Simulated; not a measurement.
**ScPt: strain energy, fitted**

ScPt, Pm-3m, a = 3.260 Å. The structure is a COD entry; whether it is the stable form wasn't checked. The program: PBEsol, PAW, 420 eV, Γ-centred 16×16×16 mesh on 2 atoms, Gaussian smearing 0.10 eV; no spin polarisation. Series: uniaxial strain along c, with a, b and atoms relaxed; x is the strain in per cent. y is the free energy over the unstrained cell, V0 = 17.327 Å³/atom.

```tsv
x (%)	y (meV/atom)
-3.0	5.50
-2.0	2.54
-1.0	0.56
0.0	0.00
1.0	0.47
2.0	?
3.0	4.36
```

Q: Fit y = c2 x² + c3 x³ to the other rows, turn c2 into a modulus, and predict the missing energy.

A: Least squares on the rows shown. y = 0.5513 x² − 0.02201 x³. In eV per unit strain² c2 is 5.513; this is Young's modulus along the axis (E = ½ Y V0 ε²): 2 × 5.513 × 160.2 / (17.327) = 102 GPa. With a term in x⁴ added, the coefficient of x² becomes 0.5988, 9 % more, which shows how far this figure hangs on the form. At x = 2.0 the fit asked for gives 2.03 meV/atom. The run gave 1.87 meV/atom, so the fit is 0.16 meV/atom too high, within twice the rms miss on the fitted rows (0.08 meV/atom).

Spin–orbit coupling is left out, which can shift energies with elements as heavy as these.

Wall times with 2 atoms in the input, where recorded: PBEsol single point, 5.2 s; PBEsol cell relaxation (6 runs), 60 to 80 s each. They ran on one thread of Arm Neoverse V1. The times give a sense of scale, and aren't a controlled comparison. The hosts were shared, and the program was a development build.
